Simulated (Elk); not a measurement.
# Moving the volume of the cell in Ta

It takes space group P6_3/mmc (No. 194, hexagonal). Conventional cell: a = 2.900 Å, b = 2.900 Å, c = 5.166 Å, α = 90.00°, β = 90.00°, γ = 120.00°. Ta (site symmetry -6m2) has 12 Ta at 2.90 to 3.08 Å as nearest neighbours.

This isn't the form of Ta at room conditions, which is bcc.

Kept alike: task band structure; functional PBEsol; k mesh 11 × 11 × 5; occupations fermi-dirac, width 0.05 eV; no spin polarisation. Program: Elk, all-electron APW+lo. The mesh is that of the run's cell of 2 atoms. No spin-orbit coupling.

```csv
"volume of cell, f (times the cell shown)",free energy over the lowest row (meV/atom)
0.85,194.18
0.9,52.88
0.95,0.00
1,15.57
1.05,81.48
1.1,187.99
```

The cell shown is the unstrained one; x, y and z are its Cartesian axes; atoms keep their fractions. For a metal such a mesh leaves the last digits unconverged.

Problem. What does the volume of the cell change here?

Solution. The free energy is lowest at 0.95, and 194.18 meV an atom higher at 0.85.

Timing: 6 timed runs behind this (PBEsol band structure; inputs of 2 atoms) took 47 to 56 s of wall time each (median 52 s), on 2 threads of Arm Neoverse V2. Launch command: `OMP_NUM_THREADS=2 elk`. The hosts were shared with other jobs, which can slow a run.
